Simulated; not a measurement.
## TaSe2 under changes of volume

One of the cells (23.449 Å³/atom); the others are scaled copies at fixed shape and fractional positions:

```xyz
3
Lattice="1.7359 1.0022 6.7393 -1.7359 1.0022 6.7393 0.0000 -2.0044 6.7393" Properties=species:S:1:pos:R:3 pbc="T T T"
Ta    0.0000    0.0000   20.2165
Se    0.0000    0.0000   11.8107
Se    0.0000    0.0000   15.1409
```

Measurements of this composition are mostly on another form, of space group No. 194.

```yaml
Program: an electronic-structure code
Functional: PBEsol
Potentials_or_basis: built-in PAW
Cutoff: "420 eV (not typed: the program's choice for these potentials)"
k_mesh: 9 × 9 × 9
Occupations: fermi-dirac, width 0.05 eV
Spin: no spin polarisation
```

```csv
volume (Å³/atom),energy over the lowest point (meV/atom),pressure (GPa),largest force (eV/Å)
22.043,7.58,3.8,0.760
22.512,0.25,1.3,0.425
22.981,0.00,-1.0,0.115
23.449,?,?,?
23.918,17.92,-4.9,0.447
24.387,34.85,-6.6,0.694
24.856,56.36,-8.0,0.922
```

**Question.** What does the run at 23.449 Å³/atom give?

**Answer.** Energy over the lowest point 6.11 meV/atom; pressure -3.1 GPa; largest force 0.180 eV/Å.

Worked out: A Birch-Murnaghan fit of order 3 (a polynomial in V^(-2/3)) to the other rows has its minimum at 22.76 Å³/atom with B0 = V·E''(V) = 111 GPa and B' = 4.3 at fixed shape and positions, which overstates the stiffness. It gives 6.11 meV/atom at 23.449 Å³/atom, against the run's 6.11, and -dE/dV = -3.1 GPa, against -3.1.

Energies are extrapolated to zero smearing.

Caveats: the PAW data sets come from PBE, with cores solved anew for the run's functional, which leaves a small shift of forces and pressure.

Cost: 7 timed runs behind this (PBEsol single point; inputs of 3 atoms) took 6.7 to 11 s of wall time each (median 6.8 s), on 2 threads of AMD EPYC 7R43 (Zen 3). Launch command: `dft run input.yaml --threads 2 --pin off --max-ram 5632MiB --backend cpu --events-out ev --progress --plain --runs-dir out`. The hosts were shared, and the program was a development build.
